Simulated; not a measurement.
## BAs at 50 GPa: from Born charge to LO–TO splitting and polaron coupling

Level of theory: DFT PBEsol, scalar-relativistic, plane waves, PAW. Settings: 420 eV plane-wave cutoff, Γ-centred 10×10×10 mesh, fixed occupations. No spin polarisation. Phonons by linear response, acoustic sum rule imposed.

The cell, relaxed at 50 GPa:
Space group F-43m (No. 216). a = 4.421 Å, b = 4.421 Å, c = 4.421 Å, α = 90.00°, β = 90.00°, γ = 90.00°
```csv
atom,site,symmetry,x,y,z
B,4a,-43m,0.0000,0.0000,0.0000
As,4c,-43m,0.2500,0.2500,0.2500
```

Other phases may be more stable at this pressure. The run warned that the force constants aren't converged on this k mesh, so the frequencies and all that is formed from them are rough. The bands were filled as in an insulator; under compression the gap may have closed between mesh points.

Linear response gives ν_TO = 863.0 cm⁻¹, Born charges ±1.138 e (positive on As) and ε∞ = 9.288. The primitive cell holds 21.605 Å³, and the masses are 10.810 and 74.922 amu.

Problem. Find ν_LO and the static dielectric constant.

Solution. The long-wave field adds a restoring force: ω_LO² − ω_TO² = Z*²e²/(ε_vac ε∞ μV). In these units ν_LO² − ν_TO² = 4.92064×10⁷ Z*²/(μ V ε∞) cm⁻², with μ = m₁m₂/(m₁ + m₂) = 9.447 amu: 33609 cm⁻². So ν_LO = √(863.0² + 33609) = 882.3 cm⁻¹, and the run gives 882.3. Lyddane–Sachs–Teller then gives ε0 = ε∞ (ν_LO/ν_TO)² = 9.71, against 9.71 in the run (it forms both from the same three quantities, so the match checks the arithmetic only). Between ν_TO and ν_LO the dielectric function is negative and an undamped crystal reflects fully: a reststrahlen band from 11.3 to 11.6 μm.

Problem. What do the Clausius–Mossotti polarisability and the Szigeti charge come to?

Solution. With the Lorentz local field, α = (3V/4π)(ε∞ − 1)/(ε∞ + 2) = 3.79 Å³ for the pair, and e_S = 3Z*/(ε∞ + 2) = 0.30 e. The Born charge includes the electrons' response to the dipole's own local field, and e_S takes that enhancement out. The Lorentz field assumes point-like polarisable ions, a poor picture once ε∞ is this large, since the electron clouds then overlap or are shared, so both numbers are formal here.

Problem. How strongly does a slow electron couple to the LO mode?

Solution. For one isotropic parabolic band, Fröhlich's constant is α_F = (1/ε∞ − 1/ε0) √(m* Ry/ħω_LO), with Ry = 13.606 eV, ħω_LO = 109.4 meV and m* in free-electron masses: α_F = 0.0046 × 11.15 × √m* = 0.05 √m*. The band mass isn't part of this run; for m* = 0.1, 0.3 and 1 it gives 0.02, 0.03, 0.05. In weak coupling the polaron lies α_F ħω_LO below the band edge (3 meV at m* = 0.3) with a mass m*(1 + α_F/6); past α_F of about 5 or 6 that expansion fails. A semilocal functional's ε∞ tends to be too large, which taken alone lowers α_F.

Cost: 1 run of about 0.4 core-minutes, on Intel Xeon 6975P-C (Granite Rapids) (shared hosts).

The lattice adds little to the dielectric response: ε∞ is 9.288 and ε0 only 9.71, although the Born charge exceeds one electron. That charge is dynamical, measuring how bond electrons shift as the sublattices move, and isn't the static ionicity of a largely covalent crystal. Its positive sign on As reverses the usual III–V assignment. This probably reflects boron's compact 2p shell, which has no p core beneath it and draws bond charge towards boron.

The polar coupling is weak because the bonds are stiff, so a static field displaces the ions only slightly, while the polarisable valence electrons screen the long-range field. The light boron atom raises the optical frequency but has no effect on that static displacement. The estimated Fröhlich constant therefore stays far below the strong-coupling range for every trial mass, which argues against a large polaron shift from this mechanism. It doesn't establish high carrier mobility, since deformation-potential scattering by acoustic and optical phonons lies outside the Fröhlich constant.
